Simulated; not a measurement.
Sc$_{2}$Al at several levels of theory

One geometry, relaxed with PBE, and single points on it; plane waves with PAW potentials, scalar-relativistic unless the row names spin-orbit coupling. No spin polarisation. Meshes are on the primitive cell of 6 atoms. Gaps are the least over mesh and band path; pressure is positive in compression. Smearing is Gaussian, 0.10 eV.

```cif
data_structure
_symmetry_space_group_name_H-M 'P 1'
_symmetry_Int_Tables_number 1
_cell_length_a 4.8987
_cell_length_b 4.8987
_cell_length_c 6.1598
_cell_angle_alpha 90.000
_cell_angle_beta 90.000
_cell_angle_gamma 120.000
_cell_volume 128.01
loop_
_atom_site_label
_atom_site_type_symbol
_atom_site_fract_x
_atom_site_fract_y
_atom_site_fract_z
_atom_site_occupancy
Sc1 Sc 0.00000 0.00000 0.00000 1
Sc2 Sc 0.00000 0.00000 0.50000 1
Sc3 Sc 0.33333 0.66667 0.75000 1
Sc4 Sc 0.66667 0.33333 0.25000 1
Al1 Al 0.33333 0.66667 0.25000 1
Al2 Al 0.66667 0.33333 0.75000 1
```

```json
{"level": "PBE", "cutoff (eV)": "420", "k mesh": "12×12×6", "gap (eV)": "0", "pressure (GPa)": "0.0", "rough cost with bands (core-min)": "1.2"}
```

Task: What do r2SCAN, PBEsol give on the same cell?

Result:
| level | cutoff (eV) | k mesh | gap (eV) | pressure (GPa) | rough cost with bands (core-min) |
| --- | --- | --- | --- | --- | --- |
| r2SCAN | 500 | 12×12×6 | 0 | -0.3 | 1.5 |
| PBEsol | 420 | 12×12×6 | 0 | -2.2 | 1.2 |

Hardware for the timed runs behind this: one thread of Intel Xeon 6975P-C (Granite Rapids). The hosts were shared, and the program was a development build.
